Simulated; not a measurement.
GaSe, space group R3m, an optical spectrum

Run with the DFT code, driven from Python.

`gase_optics.py`:
```python
'''Independent-particle optical spectrum of GaSe.'''

import warnings

import dft as az
import numpy as np

warnings.simplefilter('ignore', az.DeckWarning)

lattice = az.Lattice.of(
    (1.88709, 1.089512, 8.704699),
    (-1.88709, 1.089512, 8.704699),
    (0.0, -2.179024, 8.704699),
)
sites = [
    ('Ga', (0.953187, 0.953187, 0.953187)),
    ('Ga', (0.04646, 0.04646, 0.04646)),
    ('Se', (0.242328, 0.242328, 0.242328)),
    ('Se', (0.424025, 0.424025, 0.424025)),
]
cell = az.Crystal(lattice=lattice)
for symbol, position in sites:
    cell = cell.atom(symbol, position)

calculation = (
    cell.calculation()
    .occupations(az.OccupationsMethod.FIXED)
    .scf(tolerance=1e-05, self_checks='high')
    .kpoints(3, 3, 3)
    .functional(az.Functional.LDA)
    .mixing('msr1', preconditioner='local_kerker')
    .basis(320)
    .optics(energy_step=0.05, nscf_kmesh=(7, 7, 7), broadening_width=0.3, scissors=1.0)
)
done = calculation.run(threads=1)
spectra = done.optics()
energy, filling = np.asarray(spectra.photon_energy_ev), spectra.band_filling
gapped = filling.kind == 'insulating'
eps1 = np.asarray(filling.eps1 if gapped else filling.eps1_interband)[:3].mean(axis=0)
eps2 = np.asarray(filling.eps2 if gapped else filling.eps2_interband)[:3].mean(axis=0)
print('filling:', filling.kind, '- valid up to', round(spectra.valid_up_to_ev, 2), 'eV,', spectra.n_bands, 'bands')
top = min(12, spectra.valid_up_to_ev)
# mean of xx, yy and zz; between bands only where the bands are partly filled
print('E (eV)    eps1      eps2')
for e in np.arange(0.5, top + 0.01, 0.5):
    print(f'{e:5.1f} {np.interp(e, energy, eps1):9.3f} {np.interp(e, energy, eps2):9.3f}')
if gapped:
    print('eps_inf, bands beyond those summed included:', np.round(filling.eps_inf[:3], 3))
print('f-sum electrons:', np.round(filling.get('f_sum_n_eff'), 3))
```

Running `python gase_optics.py` prints:
```text
filling: insulating - valid up to 5.78 eV, 35 bands
E (eV)    eps1      eps2
  0.5     6.616     0.000
  1.0     6.788     0.000
  1.5     7.116     0.000
  2.0     7.722     0.080
  2.5     8.465     0.377
  3.0     9.712     0.880
  3.5    11.431     2.299
  4.0    12.345     5.264
  4.5    13.335     8.600
  5.0     9.734    18.153
  5.5    -1.887    14.932
eps_inf, bands beyond those summed included: [7.322 7.322 6.607]
f-sum electrons: [13.996 13.996 11.832]
```

What to keep in mind:
- The settings weren't tested for convergence.
- The cutoff lies under the one recommended for these potentials.
- The k-point mesh is coarse, and energy and stress weren't tested for convergence.
- The empty bands are shifted up by the scissors value typed.
- Averages over directions belong to no single polarisation, least of all in layered crystals.
- This cell is a computed structure, which may not be the phase found in nature.
- Independent-particle spectra on Kohn-Sham bands hold no excitons, and semilocal gaps are too small.
- The script silences the warnings on its input, which a real study should read.
- The whole script took 2 min on 1 thread of Arm Neoverse V2, on a shared host, peak memory 0.79 GiB.
